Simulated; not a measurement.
# ThIr2: the effect of Hubbard term

The system is ThIr2.

```xyz
6
Lattice="0.0000 3.8210 3.8210 3.8210 0.0000 3.8210 3.8210 3.8210 0.0000" Properties=species:S:1:pos:R:3 pbc="T T T"
Th    5.7315    5.7315    5.7315
Th    3.8210    3.8210    3.8210
Ir    2.8658    0.9553    2.8658
Ir    2.8658    2.8658    0.9553
Ir    0.9553    2.8658    2.8658
Ir    0.9553    0.9553    0.9553
```

Alike in all runs:

```yaml
Program: an electronic-structure code
Task: density of states
Functional: r2SCAN
Potentials_or_basis: built-in PAW
Cutoff: "500 eV (not typed: the program's choice for these potentials)"
k_mesh: 5 × 5 × 5
Occupations: fermi-dirac, width 0.05 eV
Spin: no spin polarisation
Hubbard_projectors: ortho-atomic (the default)
Double_counting: fll (the default)
```

```tsv
Hubbard term	pressure (GPa)
Ir d U = 5 eV, Th f U = 5 eV	9.8
Ir d U = 6 eV, Th f U = 6 eV	11.2
Ir d U = 8 eV, Th f U = 8 eV	?
```

Task: What does the run with Hubbard term Ir d U = 8 eV, Th f U = 8 eV give?

Result: Pressure 13.9 GPa.

Caveats: the magnetic or orbital state may not be the lowest; spin-orbit coupling is left out, which moves the levels of the heavy elements; U without spin polarisation on a metal has little footing; the PAW data sets come from PBE, with cores solved anew for the run's functional, which leaves a small shift of forces and pressure; the U is typed as a test and isn't derived for this compound.

Run times: 3 timed runs behind this (inputs of 6 atoms) took 13 to 14 s of wall time each, on 2 threads of Arm Neoverse V1. Launch command: `dft run input.yaml --threads 2 --pin off --max-ram 5632MiB --backend cpu --events-out ev --progress --plain --runs-dir out`. The hosts were shared, and the program was a development build.
